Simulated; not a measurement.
# Sensitivity of the gradients in SiC with nitrogen replacing Si to the input

Cell: a supercell of SiC (zinc blende type, F-43m) built from a COD entry, with the ions relaxed around the defect (PBE).

```xyz
54
Lattice="0.0000 6.5370 6.5370 6.5370 0.0000 6.5370 6.5370 6.5370 0.0000" Properties=species:S:1:pos:R:3 pbc="T T T"
N     0.0000    0.0000    0.0014
Si    2.1611    2.1611   -0.0184
Si    4.3759    4.3759   -0.0184
Si    2.1611   -0.0207    2.1632
Si    4.3591    2.1779    2.1803
Si    6.5577    4.3759    2.1632
Si    4.3762   -0.0209    4.3783
Si    6.5579    2.1608    4.3783
Si    8.7171    4.3569    4.3592
Si   -0.0207    2.1611    2.1632
Si    2.1779    4.3591    2.1803
Si    4.3759    6.5577    2.1632
Si    2.1779    2.1779    4.3614
Si    4.3591    4.3591    4.3614
Si    6.5370    6.5370    4.3622
Si    4.3761    2.1609    6.5602
Si    6.5370    4.3601    6.5391
Si    8.7139    6.5370    6.5391
Si   -0.0209    4.3762    4.3783
Si    2.1608    6.5579    4.3783
Si    4.3569    8.7171    4.3592
Si    2.1609    4.3761    6.5602
Si    4.3601    6.5370    6.5391
Si    6.5370    8.7139    6.5391
Si    4.3570    4.3570    8.7192
Si    6.5370    6.5370    8.7159
Si    8.7170    8.7170    8.7192
C     1.0064    1.0064    1.0085
C     3.2685    3.2685    1.0920
C     5.5306    5.5306    1.0085
C     3.2687    1.0895    3.2707
C     5.4475    3.2683    3.2707
C     7.6278    5.4462    3.2747
C     5.5312    1.0058    5.5334
C     7.6277    3.2726    5.4484
C     9.8014    5.4463    5.4484
C     1.0895    3.2687    3.2707
C     3.2683    5.4475    3.2707
C     5.4462    7.6278    3.2747
C     3.2685    3.2685    5.4499
C     5.4477    5.4477    5.4498
C     7.6263    7.6263    5.4498
C     5.4463    3.2726    7.6298
C     7.6265    5.4475    7.6286
C     9.8014    7.6277    7.6298
C     1.0058    5.5312    5.5334
C     3.2726    7.6277    5.4484
C     5.4463    9.8014    5.4484
C     3.2726    5.4463    7.6298
C     5.4475    7.6265    7.6286
C     7.6277    9.8014    7.6298
C     5.4464    5.4464    9.8036
C     7.6276    7.6276    9.8036
C     9.8055    9.8055    9.8076
```

Sites (sets of like atoms) are named by element and the number of their first atom in this list.

Reference run. All values are calculated (DFT, PBE, plane waves and PAW, scalar-relativistic, collinear spin, 420 eV cutoff, Γ-centred 3×3×3 k-points, Fermi–Dirac smearing 0.01 eV), not measured. Start moments as typed (μB): 1 on each N, none on the rest.

Q: The input is changed as follows: `scf.mixing.algorithm`: not typed → anderson; `scf.mixing.beta`: not typed → 0.3; `hamiltonian.xc`: pbe → r2scan. What happens to V_zz (10²¹ V/m²) and η?

A: 

```tsv
site	atom	V_zz reference	η reference	V_zz changed	η changed
N	1	0.004	0.86	<0.005	–
Si2	2	-0.91	0.25	-0.90	0.25
Si4	4	-0.92	0.25	-0.91	0.25
Si5	5	-0.062	0.04	-0.069	0.03
Si7	7	-0.92	0.25	-0.91	0.25
Si13	13	-0.064	0.02	-0.071	0.02
Si15	15	0.12	0.99	0.12	0.94
Si16	16	-0.93	0.25	-0.92	0.25
Si17	17	0.12	1.00	0.13	0.95
C28	28	4.92	0.00	5.11	0.00
C29	29	0.80	0.15	0.82	0.14
C34	34	4.91	0.00	5.10	0.00
```

The largest change of V_zz along a kept axis is on C28, from 4.92 to 5.11. In per cent, |V_zz| changes by +4 on C (all sites that start above 2). On Si26 (not in the table) the largest principal value lies along another axis in the second run, so the two V_zz can't be compared directly. The table leaves out 7 of the 19 sites, with |V_zz| up to 0.13; their tensors move by 0.01 at most along any direction. The statements above cover all sites. The cutoff that the program takes moves with it, from 420 to 500 eV. At these positions, which the reference run relaxed to, the changed run has forces up to 0.3 eV/Å, so its atoms aren't at their own equilibrium. Its pressure is -3 GPa, against 0 GPa in the reference run. New warnings: stability check not made.

On the reference run: The defect repeats with the cell of 54 atoms, so it feels its images: sites between two images don't show the values beside a lone defect, and zeros or small values of η there can come from the images' arrangement. The centre was started off its lattice site, so that it could distort. The defect cell has no gap above 0.1 eV on its mesh, so the values can hang on the smearing and the k-mesh. The start moments die out, and the run ends without spin.

Of two timed runs behind this (inputs of 54 atoms), the shorter needed 4.4 min of wall time and the longer 6 min, on 4 threads of Arm Neoverse V2. Launch command: `dft run input.yaml --threads 4 --pin off --max-ram 8192MiB --backend cpu --events-out ev --progress --plain --runs-dir out`. The hosts were shared, and the program was a development build.
